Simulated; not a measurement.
# Pa: frozen-core PAW against all-electron methods

```
CELL_PARAMETERS angstrom
-1.97000 1.97000 1.62200
1.97000 -1.97000 1.62200
1.97000 1.97000 -1.62200
ATOMIC_POSITIONS crystal
Pa 0.00000 0.00000 0.00000
```

The cell is COD entry 1537782, as deposited and not checked against the literature; nothing was relaxed.

Where the f shell is localised, expect the real compound to differ from this run without U.

No spin–orbit coupling, which matters for the heavy atoms here.

Levels of theory: DFT, PBE, PAW with the program's default frozen-core files, scalar-relativistic; DFT, PBE, all-electron LAPW, scalar-relativistic.

For PAW: a Γ-centred 13×13×13 k mesh, Fermi–Dirac smearing of 0.05 eV, cutoff 420 eV, no spin polarisation. LAPW targets a basis error of 0.5 meV/atom. The runs share mesh, smearing and spin set-up. Plane-wave (PAW) pressures include the program's estimate of the Pulay term.

Stress and pressure are positive in compression.

Levels count from the Fermi level.

PAW results:

| quantity | PAW |
| --- | --- |
| pressure (GPa) | -1.45 |
| stress xx (GPa) | -0.68 |
| stress zz (GPa) | -2.98 |
| highest filled level at X (eV) | -0.454 |
| lowest empty level at X (eV) | 0.232 |
| highest filled level at Z (eV) | -2.020 |
| lowest empty level at Z (eV) | 0.421 |
| highest filled level at M (eV) | -3.265 |
| lowest empty level at M (eV) | 0.510 |

(1) What does all-electron LAPW give for the same quantities?

## Answers

(1) 
```json
{"quantity": "pressure (GPa)", "LAPW": "-1.39"}
{"quantity": "stress xx (GPa)", "LAPW": "-0.62"}
{"quantity": "stress zz (GPa)", "LAPW": "-2.95"}
{"quantity": "highest filled level at X (eV)", "LAPW": "-0.455"}
{"quantity": "lowest empty level at X (eV)", "LAPW": "0.236"}
{"quantity": "highest filled level at Z (eV)", "LAPW": "-2.025"}
{"quantity": "lowest empty level at Z (eV)", "LAPW": "0.423"}
{"quantity": "highest filled level at M (eV)", "LAPW": "-3.271"}
{"quantity": "lowest empty level at M (eV)", "LAPW": "0.513"}
```

Time and hardware: of two timed runs behind this, the shorter needed 9.7 s of wall time and the longer 20 s, on one thread (processor not recorded). The program was a development build.
